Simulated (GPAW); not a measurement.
# RbCl in GPAW: the effect of functional

RbCl:

```
CELL_PARAMETERS angstrom
3.93597 0.00000 0.00000
0.00000 3.93597 0.00000
0.00000 0.00000 3.93597
ATOMIC_POSITIONS crystal
Rb 0.00000 0.00000 0.00000
Cl 0.50000 0.50000 0.50000
```

Measurements of this composition are mostly on another form, of space group No. 225.

Alike in all runs:

- Program: GPAW 26.7.0
- Task: band structure
- Cutoff: 600 eV
- Basis: pw
- k mesh: 7 × 7 × 7
- Occupations: fermi-dirac, width 0.05 eV
- Spin: no spin polarisation

Task: One run gave: gap on the mesh 5.26 eV; pressure 2.4 GPa. Which functional did it use?
A. BLYP
B. PBE
C. PBEsol
D. RPBE
E. revPBE

Result: E.

```tsv
functional	potentials or basis	gap on the mesh (eV)	pressure (GPa)
LDA	the program's PAW data sets (release 1.2.1) made for this functional	4.55	-2.4
PBE	GPAW PAW data sets (gpaw-data 1.2.1)	4.99	0.9
PBEsol	PAW data sets generated in the run's folder for this functional	4.79	-0.7
RPBE	the program's PAW data sets (release 1.2.1) made for this functional	5.32	2.8
revPBE	the program's PAW data sets (release 1.2.1) made for this functional	5.26	2.4
BLYP	PAW data sets generated in the run's folder for this functional	5.02	2.1
r2SCAN	GPAW PAW data sets (gpaw-data 1.2.1)	5.77	-0.1
```

Caveats: the PAW data sets were made with another functional, which shifts forces and pressure a little (some runs).

Wall time of the runs with 2 atoms in the input: LDA band structure, 79 s; BLYP band structure, 80 s; PBE band structure, 81 s; revPBE band structure, 82 s; RPBE band structure, 83 s; PBEsol band structure, 83 s; r2SCAN band structure, 4.6 min. They ran on one thread of Arm Neoverse N1. The times give a sense of scale, and aren't a controlled comparison. The hosts were shared, so the times are rough.
